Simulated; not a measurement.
An 8-atom cell of InS started from a crystallographic database was put through the program (plane waves). Cell and atoms come from a relaxation with r2SCAN.

Structure:
```
CELL_PARAMETERS angstrom
4.69769 0.00000 0.00000
0.00000 10.67145 0.00000
0.00000 0.00000 3.96438
ATOMIC_POSITIONS crystal
In 0.12363 0.11937 0.00000
In 0.87637 0.88063 0.00000
In 0.62363 0.38063 0.50000
In 0.37637 0.61937 0.50000
S 0.95804 0.34449 0.00000
S 0.04196 0.65551 0.00000
S 0.45804 0.15551 0.50000
S 0.54196 0.84449 0.50000
```

Output, abridged:
```
scf.n_extra_bands = 6 over 38 filled bands (N_el = 76.0): the run solves 44 bands
Functional definition: PBE
Crystal: 8 atoms, lattice volume = 198.739 Å³
Basis set: ecut = 420 eV, 3925 PW (Γ)
Bands: 44, of which v1, the nominal top of the filled ones, is band 38 counted from 1 (37 counted from 0)
Symmetry: 8 space group operations
Space group: Pnnm (ITA 58)
k-points: 48 of 144
preconditioner: auto → Resta (q_TF=auto, 2.324 Å⁻¹)  ε∞=4.2  [insulator: Δε(μ)=1.403 eV  σ=0.020 eV  ℏωp=23.0 eV]
SCF 1 converged in 6 iterations: F = -26003.704284 eV  dr2 = 5.90e-8
NSCF: frozen V_eff on 124 k-points
Free energy (F): -26003.704284 eV
Fermi energy:    7.421286 eV
--- Per-component energies (eV) ---
  E_band       = -218.758269
  E_kinetic    = 1397.437166
  E_local      = -5626.086462
  E_nonlocal   = 1584.660145
  E_hartree    = 2203.375444
  E_xc         = -1248.089832
  E_vxc        = -744.935455
  E_paw        = -19023.224226
  E_vpaw       = -1236.594781
  E_ewald      = -5291.776631
--- Forces (eV/Å), atoms counted from 1 ---
  atom   1  In    -0.05528    -0.04676      0.00000
  atom   2  In      0.05528      0.04676      0.00000
  atom   3  In    -0.05528      0.04676      0.00000
  atom   4  In      0.05528    -0.04676      0.00000
  atom   5  S       0.09209      0.13557      0.00000
  atom   6  S     -0.09209    -0.13557      0.00000
  atom   7  S       0.09209    -0.13557      0.00000
  atom   8  S     -0.09209      0.13557      0.00000
--- Stress (GPa, compression-positive) ---
        1.563422       0.000000       0.000000
        0.000000       1.789920       0.000000
        0.000000       0.000000       1.780402
  P = ⅓ Tr σ = 1.7112 GPa (17.112 kbar)
--- Band table (eV; the first three rows and the last of 48) ---
  k-point 0: bands = […, 4.8433, 4.8575, 5.3583, 5.7681, 5.8513, 6.3153, 8.3034, 9.4933, 10.0681, 10.5051, …]
  k-point 1: bands = […, 4.6277, 5.1227, 5.2904, 5.6879, 5.9123, 6.1629, 8.8059, 9.5552, 10.4191, 10.6729, …]
  k-point 2: bands = […, 4.6459, 5.2331, 5.4576, 5.6739, 5.7477, 5.9376, 9.0260, 9.5137, 9.6546, 10.2528, …]
  k-point 47: bands = […, 4.3793, 4.3793, 4.4918, 4.4918, 6.0366, 6.0366, 8.5602, 8.5602, 10.6740, 10.6740, …]
```

Q: What input produced it? Give the YAML, leaving the band path aside.

A:
```yaml
crystal:
  # lattice and atoms as above
kpoints:
  mp_grid: { grid: [6, 4, 6] }
hamiltonian:
  xc: pbe
scf:
  occupations: { method: fermi_dirac, width: 0.02 }
  n_extra_bands: 6
output:
  forces: true
  stress: true
  eigenvalues: true
```
A single point prints forces and stress when the output block asks for them. This is the file that was run; thresholds and some counts can't be read off the log exactly.

Command: `dft run input.yaml --threads 4 --pin off --max-ram 7372MiB --backend cpu --events-out ev --progress --plain --runs-dir out`. Wall time 12 s on 4 threads of Intel(R) Xeon(R) Platinum 8488C (Sapphire Rapids), on a shared host; peak host memory 0.86 GiB.

The values are computed, spin-unpolarised, and not measurements.

No spin-orbit coupling is included; it can move band edges with weight on the heavy atoms by tenths of an eV.
